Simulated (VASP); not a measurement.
# SrAlSi: equation of state with PBE

SrAlSi:

```
CELL_PARAMETERS angstrom
4.24978 0.00000 0.00000
-2.12489 3.68042 0.00000
0.00000 0.00000 4.77950
ATOMIC_POSITIONS crystal
Sr 0.00000 0.00000 0.00000
Si 0.33333 0.66667 0.50000
Al 0.66667 0.33333 0.50000
```

Measurements of this composition are mostly on another form, of space group No. 191.

```
Program                : VASP 6.6.1
Task                   : equation of state
Functional             : PBE
Potentials or basis    : VASP PAW PBE potentials, release 64 (Sr_sv, Si, Al)
Cutoff                 : 520 eV
k mesh                 : 7 × 7 × 6
Occupations            : fermi-dirac, width 0.05 eV
Spin                   : no spin polarisation
Further INCAR settings : ALGO = Normal; EDIFF = 1e-07; NBANDS = 16
```

```yaml
Equilibrium_volume: 25.07 Å³/atom
Bulk_modulus_at_fixed_shape_and_positions: 56 GPa
Pressure_derivative_of_the_bulk_modulus: 4.3
```

Energy against volume, from the lowest point:
```tsv
volume (Å³/atom)	energy (meV/atom)
23.424	21.00
23.922	9.76
24.420	2.91
24.919	0.00
25.417	0.65
25.915	4.49
26.414	11.22
```

All runs of the series together: 3.3 min on 1 thread of Intel(R) Xeon(R) Platinum 8488C (Sapphire Rapids), on a shared host.

Caveat: the cell was scaled at fixed shape and fractional positions, which overstates the stiffness of a crystal with free parameters, most of all of layers and chains.
